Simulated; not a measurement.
CuO (Tenorite):

```
Cu O
1.0
     2.34185   -1.71130    0.00000
     2.34185    1.71130    0.00000
    -0.85003    0.00000    5.05787
Cu O
2 2
Direct
  0.50000 0.00000 0.50000
  0.00000 0.50000 0.00000
  0.41840 0.58160 0.75000
  0.58160 0.41840 0.25000
```

```yaml
Program: an electronic-structure code
Task: relaxation of cell and atoms
Functional: r2SCAN
Potentials_or_basis: built-in PAW
Cutoff: "500 eV (not typed: the program's choice for these potentials)"
k_mesh: 10 × 10 × 5
Occupations: fermi-dirac, width 0.05 eV
Spin: no spin polarisation
Hubbard_terms: Cu d U = 8 eV
```

At the start: volume 10.13 Å³/atom.

Q: How do energy, volume and symmetry change on relaxing?

A: It ends after 14 steps and the volume is 10.83 Å³/atom (+6.9 %); space group C2/c (No. 15, to 0.05 Å).

Step by step:
```
step  energy change (eV)  largest force (eV/Å)  volume (Å³)
   1              0.0000                0.0913        40.54
   2             -0.0083                0.0895        41.07
   3             -0.0149                0.0419        41.86
   4             -0.0173                0.0398        42.13
   5             -0.0196                0.0307        42.61
   6             -0.0200                0.0027        42.79
   7             -0.0200                0.0001        42.85
   8             -0.0200                0.0003        42.88
   9             -0.0233                0.0002        42.88
  10             -0.0234                0.0032        43.18
  11             -0.0236                0.0006        43.20
  12             -0.0235                0.0016        43.31
  13             -0.0235                0.0004        43.34
  14             -0.0240                0.0004        43.34
```

Final structure:
```xyz
4
Lattice="2.1987 -1.9234 0.0543 2.1987 1.9234 0.0543 -0.6809 0.0000 5.1070" Properties=species:S:1:pos:R:3 pbc="T T T"
Cu    0.7589   -0.9617    2.5806
Cu    1.0993    0.9617    0.0271
O     1.6880    0.1460    3.8845
O     2.0285   -0.1460    1.3310
```

Caveat: the plane-wave basis is chosen anew once the cell has moved, so the energies of steps on either side of that aren't comparable; the run has no spin polarisation; U without spin polarisation on a metal has little footing; the PAW data sets come from PBE, with cores solved anew for the run's functional, which leaves a small shift of forces and pressure.

The r2SCAN+U cell relaxation behind this (4 atoms in its input) took 3.2 min of wall time on 2 threads of Arm Neoverse V2, with a peak memory of 0.7 GiB. Command: `dft run input.yaml --threads 2 --pin off --max-ram 5632MiB --backend cpu --events-out ev --progress --plain --runs-dir out`. The host was shared, so the time is rough. The program was a development build.
